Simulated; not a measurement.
## MgO2 under changes of volume

One of the cells (9.382 Å³/atom); the others are scaled copies at fixed shape and fractional positions:

```
Mg O
1.0
     4.82861    0.00000    0.00000
     0.00000    4.82861    0.00000
     0.00000    0.00000    4.82861
Mg O
4 8
Direct
  0.00000 0.00000 0.00000
  0.50000 0.00000 0.50000
  0.50000 0.50000 0.00000
  0.00000 0.50000 0.50000
  0.58942 0.91058 0.08942
  0.91058 0.08942 0.58942
  0.08942 0.58942 0.91058
  0.41058 0.41058 0.41058
  0.58942 0.58942 0.58942
  0.91058 0.41058 0.08942
  0.08942 0.91058 0.41058
  0.41058 0.08942 0.91058
```

The cell is a database's computed one.

| Quantity | Value |
| --- | --- |
| Program | unnamed code |
| Functional | revPBE |
| Dispersion | D4 |
| Potentials or basis | built-in PAW |
| Cutoff | 420 eV (not typed: the program's choice for these potentials) |
| k mesh | 6 × 6 × 6 |
| Occupations | fermi-dirac, width 0.05 eV |
| Spin | no spin polarisation |

```csv
volume (Å³/atom),energy over the lowest point (meV/atom),pressure (GPa),gap on the mesh (eV),largest force (eV/Å)
8.819,?,?,?,?
9.007,19.46,10.7,4.30,0.374
9.194,9.11,7.1,4.17,0.230
9.382,2.73,3.8,4.06,0.095
9.569,0.00,0.9,3.94,0.031
9.757,0.57,-1.8,3.84,0.149
9.945,3.90,-0.1,3.73,0.254
```

Q: What does the run at 8.819 Å³/atom give?

A: Energy over the lowest point 34.24 meV/atom; pressure 14.7 GPa; gap on the mesh 4.43 eV; largest force 0.530 eV/Å.

Worked out: A Birch-Murnaghan fit of order 3 (a polynomial in V^(-2/3)) to the other rows has its minimum at 9.63 Å³/atom with B0 = V·E''(V) = 136 GPa and B' = 5.0 at fixed shape and positions, which overstates the stiffness. It gives 34.50 meV/atom at 8.819 Å³/atom, against the run's 34.24, and -dE/dV = 14.9 GPa, against 14.7. A straight line through the other rows of the gap, of slope -5.71 eV per unit of ln V, extrapolates to 4.41 eV, against the run's 4.43.

Energies are extrapolated to zero smearing.

Caveats: the PAW data sets come from PBE, with cores solved anew for the run's functional, which leaves a small shift of forces and pressure.

A mesh can miss the band edges.

Timing: 7 timed runs behind this (revPBE+D4 single point; inputs of 12 atoms) needed 2 to 2.5 s of wall time each (median 2.2 s), on 2 threads of Intel Xeon 6975P-C (Granite Rapids). Launch command: `dft run input.yaml --threads 2 --pin off --max-ram 5120MiB --backend cpu --events-out ev --progress --plain --runs-dir out`. The hosts were shared, and the program was a development build.
